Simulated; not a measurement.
# TiO2 with La replacing Ti: Gradients around a point defect

Defect: La replacing Ti, cell charge -1, 36 atoms; a supercell of TiO2 (rutile type, P4_2/mnm) built from a COD entry, with the ions relaxed around the defect (PBE).

Space group Pmmm (No. 47); a = 6.4944, b = 6.4944, c = 8.8722 Å.

| site | Wyckoff | site symmetry | x | y | z |
| --- | --- | --- | --- | --- | --- |
| La | 1a | mmm | 0.0000 | 0.0000 | 0.0000 |
| Ti2 | 2q | mm2 | 0.0000 | 0.0000 | 0.3434 |
| Ti4 | 1f | mmm | 0.5000 | 0.5000 | 0.0000 |
| Ti5 | 2t | mm2 | 0.5000 | 0.5000 | 0.3348 |
| Ti7 | 2s | mm2 | 0.5000 | 0.0000 | 0.1702 |
| Ti8 | 1d | mmm | 0.5000 | 0.0000 | 0.5000 |
| Ti10 | 2r | mm2 | 0.0000 | 0.5000 | 0.1715 |
| Ti11 | 1g | mmm | 0.0000 | 0.5000 | 0.5000 |
| O13 | 2i | 2mm | 0.3280 | 0.0000 | 0.0000 |
| O14 | 4w | .m. | 0.3050 | 0.0000 | 0.3356 |
| O16 | 2k | 2mm | 0.8068 | 0.5000 | 0.0000 |
| O17 | 4x | .m. | 0.7985 | 0.5000 | 0.3393 |
| O19 | 4v | m.. | 0.5000 | 0.3052 | 0.1660 |
| O20 | 2p | m2m | 0.5000 | 0.3032 | 0.5000 |
| O22 | 4u | m.. | 0.0000 | 0.7849 | 0.2025 |
| O23 | 2n | m2m | 0.0000 | 0.8000 | 0.5000 |

One atom of each set is listed.

Method: Kohn–Sham DFT, PBE, plane waves and PAW, scalar-relativistic, 420 eV cutoff, Γ-centred 3×3×2 k-points, Fermi–Dirac smearing 0.01 eV, cell charge -1.

Conventions: |V_zz| ≥ |V_yy| ≥ |V_xx|, η = (V_xx − V_yy)/V_zz, C_Q = eQV_zz/h.

Moments used: Q(139La) = 206.0 mb; Q(17O) = -25.58 mb; Q(47Ti) = 302.0 mb.

The last gradient column comes from a run on the pure host: its own cell of 6 atoms at the same lattice, PBE, 7×7×11 k-points, ions relaxed with PBE. Small differences can come from the two k-meshes. Its pressure is 5 GPa.

Task: List the sites by distance from the defect with their parameters.

Result: The run is not spin-polarised.

| site | atoms alike | distance (Å) | to the next image (Å) | V_zz (10²¹ V/m²) | η | C_Q (MHz) | V_zz (η) in the pure host |
| --- | --- | --- | --- | --- | --- | --- | --- |
| La | 1 | 0.00 | 6.49 | 20.6 | 0.45 | 103 | Ti -1.99 (0.09) |
| O13 | 2 | 2.13 | 4.36 | 2.25 | 0.94 | -1.39 | 2.39 (1.00) |
| O22 | 4 | 2.28 | 5.40 | 2.10 | 0.32 | -1.30 | 2.39 (1.00) |
| Ti2 | 2 | 3.05 | 5.83 | 5.94 | 0.67 | 43.4 | -1.99 (0.09) |
| O16 | 2 | 3.48 | 3.48 | 2.05 | 0.49 | -1.27 | 2.39 (1.00) |
| O14 | 4 | 3.58 | 5.41 | -2.42 | 0.77 | 1.50 | 2.39 (1.00) |
| Ti10 | 2 | 3.59 | 3.59 | -5.64 | 0.71 | -41.2 | -1.99 (0.09) |
| Ti8 | 1 | 5.50 | 5.50 | -2.29 | 0.54 | -16.7 | -1.99 (0.09) |
| O20 | 2 | 5.84 | 5.84 | -3.20 | 0.75 | 1.98 | 2.39 (1.00) |

The nearest sites are listed, then the nearest (where missing) and the farthest of each element, and those where the tensor moves most: 9 of 16 sites, with |V_zz| up to 5.07 on the others.

Against the pure host, among the host's own atoms, the gradient tensor moves most on Ti10 at 3.59 Å, by 6.73 along its most changed direction (V_zz from -1.99 to -5.64, now along another axis); on O20, the farthest listed (5.84 Å), it moves by 0.81. On O13, Ti2, O14, Ti10 and O20 the largest value lies along another axis than in the host, so the two V_zz can't be compared directly.

The impurity has 6 O at 2.13–2.28 Å.

The defect repeats with the cell of 36 atoms, so it feels its images. O16, Ti10, Ti8 and O20 lie about as near to a second image as to the first, so V_zz and η there (zeros too) aren't those beside a lone defect. The relaxation keeps the site symmetry mmm of the start, so the impurity can't leave its site; a start off the site could end lower. A uniform background compensates the cell's charge. Without spin–orbit coupling (the program notes it for La) the gradients can shift by some per cent, and by up to a factor of two, as the program warns. The cell keeps the host's lattice, and with the defect in it the PBE pressure is 16 GPa (in a charged cell this depends on the convention for the mean potential). Where η is near 1 the sign of V_zz means little.

Time and hardware: of two timed runs behind this (inputs of 6 to 36 atoms), the shorter took 16 s of wall time and the longer 5.2 min, on one thread of Arm Neoverse V2. Launch command: `dft run input.yaml --threads 1 --pin off --max-ram 3072MiB --backend cpu --events-out ev --progress --plain --runs-dir out`. The machines were shared with other jobs. The program was a development build.
